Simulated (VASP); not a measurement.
Runs of VASP 6.6.1 on SnP. All rows change the cell; the cell of one of them follows. The structure is cubic, space group Fm-3m (No. 225). Conventional cell: a = 5.632 Å, b = 5.632 Å, c = 5.632 Å, α = 90.00°, β = 90.00°, γ = 90.00°. Sn (site symmetry m-3m) is surrounded by 6 P at 2.82 Å. P (site symmetry m-3m) is surrounded by 6 Sn at 2.82 Å. The cell comes from a database or a generator and needn't be the stable form of this composition.

```tsv
cell	gap on the mesh (eV)	pressure (GPa)
volume scaled by 1.04	none	-1.4
volume scaled by 0.98	none	2.9
volume scaled by 0.94	none	6.9
volume scaled by 1.02	none	(a)
```

Alike in all rows: task single point; level PBE; potentials or basis VASP PAW PBE potentials, release 64 (Sn_d, P); no spin polarisation; k mesh 8 × 8 × 8; cutoff (eV) 520; smearing fermi-dirac 0.05 eV.

Question: Estimate the missing entries.

Answer: (a) -0.2.

A k mesh can miss the band edges, and the runs leave out spin-orbit coupling on Sn.

A gap of «none» marks a metal or a gap under the smearing width.

Run times: 4 timed runs behind this (PBE single point; inputs of 2 atoms) needed 13 to 15 s of wall time each, on one MPI rank of Intel Xeon Platinum 8488C (Sapphire Rapids). Launch command: `mpirun -np 1 vasp_std > vasp.out`. The hosts were shared, so the times are rough.
